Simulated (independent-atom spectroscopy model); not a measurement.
Calculated for a thin film: kinematic factor at the mean atomic weight, Rutherford cross section in the laboratory frame with L'Ecuyer screening, area = atoms × cross section. Energy loss, isotope splitting and nuclear resonances are left out, resolution is ideal, and atoms about as light as the ion give no peak. Conditions: 3 MeV ⁷Li ions, scattering angle 160°.

Q: Every element of the compound shows at least one peak. Which elements are present, and in what ratio?

| energy (keV) | relative intensity |
| --- | --- |
| 1114 | 8.4 |
| 1951 | 39.6 |
| 2237 | 100.0 |

In this model the signal per atom, relative to the largest, is 0.105 for the peak at 1114, 0.495 for the peak at 1951, 1.00 for the peak at 2237.

A: Nb₅Si₄Cu₄. Assignments: 1114 Si, 1951 Cu, 2237 Nb. Intensity over signal per atom gives Si 8.4/0.105 ≈ 80, Cu 39.6/0.495 ≈ 80, Nb 100.0/1.00 ≈ 100, in the ratio 4 : 4 : 5.
